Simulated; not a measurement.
Calculated 193Ir nuclear quadrupole resonance for Ba₃CaIr₂O₉

Cell: a computed structure from the Materials Project (it need not be an observed phase), taken as it stands.

```yaml
crystal:
  lattice:
    - [5.83705, 0.00000, 0.00000]
    - [-2.91853, 5.05503, 0.00000]
    - [0.00000, 0.00000, 7.18081]
  atoms:
    - { symbol: Ba, position: [0.33333, 0.66667, 0.66538] }
    - { symbol: Ba, position: [0.00000, 0.00000, 0.00000] }
    - { symbol: Ba, position: [0.66667, 0.33333, 0.33462] }
    - { symbol: Ca, position: [0.00000, 0.00000, 0.50000] }
    - { symbol: Ir, position: [0.33333, 0.66667, 0.15904] }
    - { symbol: Ir, position: [0.66667, 0.33333, 0.84096] }
    - { symbol: O, position: [0.82141, 0.17859, 0.68573] }
    - { symbol: O, position: [0.82141, 0.64283, 0.68573] }
    - { symbol: O, position: [0.35717, 0.17859, 0.68573] }
    - { symbol: O, position: [0.64283, 0.82141, 0.31427] }
    - { symbol: O, position: [0.17859, 0.35717, 0.31427] }
    - { symbol: O, position: [0.17859, 0.82141, 0.31427] }
    - { symbol: O, position: [0.50000, 0.00000, 0.00000] }
    - { symbol: O, position: [0.00000, 0.50000, 0.00000] }
    - { symbol: O, position: [0.50000, 0.50000, 0.00000] }
```

Sites (sets of like atoms) are named by element and the number of their first atom in this list.

Method: Kohn–Sham DFT, PBEsol, plane waves and PAW, scalar-relativistic, 420 eV cutoff, Γ-centred 7×7×5 k-points, Fermi–Dirac smearing 0.05 eV.

193Ir: I = 3/2, Q = 751.0 mb (year-2017 value). Static lattice, zero field.

Problem. Predict the zero-field 193Ir lines of each site.

Solution. For I = 3/2 there is one line, ν = (|C_Q|/2)(1 + η²/3)^½.

| site | atoms | V_zz (10²¹ V/m²) | C_Q (MHz) | η | line frequencies (MHz) |
| --- | --- | --- | --- | --- | --- |
| Ir | 5, 6 | -2.18 | -39.7 | 0.00 | 19.8 |

Problem. And for Ir-191 (I = 3/2, Q = 816.0 mb) on Ir?

Solution. C_Q scales with Q to -43.1 MHz, with lines at 21.5 MHz.

An axis of threefold or higher order runs through Ir, so V_zz lies along it and η is zero.

At this cell the principal stresses reach 5 GPa in size with PBEsol, which can matter for small gradients. The largest force is 0.5 eV/Å, so the atoms aren't at the calculated equilibrium and relaxing them would move these values. With no gap above 0.1 eV, as in a metal, the gradients can converge slowly in k. Spin–orbit coupling is left out, which by the program's warning shifts gradients at and beside heavy atoms such as Ir by some per cent, and by up to a factor of two. Semilocal functionals can leave a metal where correlation in the d or f shell opens a gap in the real compound, and that would change the values at and beside Ir.

Cost: the run behind this (15 atoms in its input) needed 61 s of wall time on one thread of Arm Neoverse V1. The command was `dft run input.yaml --threads 1 --pin off --max-ram 2560MiB --backend cpu --events-out ev --progress --plain --runs-dir out`. The host was shared, and the program was a development build.
